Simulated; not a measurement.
# AgCl (Chlorargyrite): the effect of target pressure

AgCl (Chlorargyrite):

```xyz
2
Lattice="0.0000 2.7350 2.7350 2.7350 0.0000 2.7350 2.7350 2.7350 0.0000" Properties=species:S:1:pos:R:3 pbc="T T T"
Ag    0.0000    0.0000    0.0000
Cl    2.7350    2.7350    2.7350
```

Alike in all runs:

- Program: an electronic-structure code
- Task: relaxation of cell and atoms
- Functional: PBEsol
- Potentials or basis: all-electron LAPW, scalar-relativistic
- Basis error allowed: 0.001 eV/atom
- k mesh: 8 × 8 × 8
- Occupations: fermi-dirac, width 0.05 eV
- Spin: no spin polarisation

Each run relaxes the cell or the atoms first.

Problem. One run gave: relaxed volume 15.51 Å³/atom; gap on the mesh 0.94 eV. Which target pressure did it use?
A. 5 GPa
B. 0 GPa
C. 20 GPa
D. 10 GPa
E. 30 GPa

Solution. E.

```csv
target pressure,relaxed volume (Å³/atom),gap on the mesh (eV)
0 GPa,20.21,0.73
5 GPa,18.79,0.74
10 GPa,17.81,0.77
20 GPa,16.45,0.85
30 GPa,15.51,0.94
```

Caveats: the volume moved by over 15 % (some runs).

A k mesh can miss the band edges.

Timing: 5 timed runs behind this (PBEsol cell relaxation; inputs of 2 atoms) needed 15 to 23 s of wall time each (median 18 s), on one thread of Arm Neoverse V1. The hosts were shared, and the program was a development build.
